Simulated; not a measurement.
The system is CsI.

```
Cs I
1.0
     4.56670    0.00000    0.00000
     0.00000    4.56670    0.00000
     0.00000    0.00000    4.56670
Cs I
1 1
Direct
  0.00000 0.00000 0.00000
  0.50000 0.50000 0.50000
```

* Program: an electronic-structure code
* Task: relaxation of cell and atoms
* Functional: PBEsol
* Potentials or basis: built-in PAW
* Cutoff: 420 eV (not typed: the program's choice for these potentials)
* k mesh: 6 × 6 × 6
* Occupations: fermi-dirac, width 0.05 eV
* Spin: no spin polarisation

At the start: volume 47.62 Å³/atom.

Where does the relaxation end?

It ends after 4 steps and the volume is 45.66 Å³/atom (-4.1 %); space group Pm-3m (No. 221, to 0.05 Å).

Step by step:
| step | energy change (eV) | largest force (eV/Å) | volume (Å³) |
| --- | --- | --- | --- |
| 1 | 0.0000 | 0.0000 | 95.24 |
| 2 | -0.0030 | 0.0000 | 94.02 |
| 3 | -0.0056 | 0.0000 | 91.33 |
| 4 | -0.0054 | 0.0000 | 91.33 |

Final structure:
```
Cs I
1.0
     4.50332    0.00000    0.00000
     0.00000    4.50332    0.00000
     0.00000    0.00000    4.50332
Cs I
1 1
Direct
  0.00000 0.00000 0.00000
  0.50000 0.50000 0.50000
```

Caveat: the plane-wave basis is chosen anew once the cell has moved, so the energies of steps on either side of that aren't comparable; the PAW data sets come from PBE, with cores solved anew for the run's functional, which leaves a small shift of forces and pressure.

The PBEsol cell relaxation behind this (2 atoms in its input) took 3.1 s on 2 threads of Arm Neoverse V2, with a peak memory of 0.37 GiB. Launch command: `dft run input.yaml --threads 2 --pin off --max-ram 5120MiB --backend cpu --events-out ev --progress --plain --runs-dir out`. The host was shared, and the program was a development build.
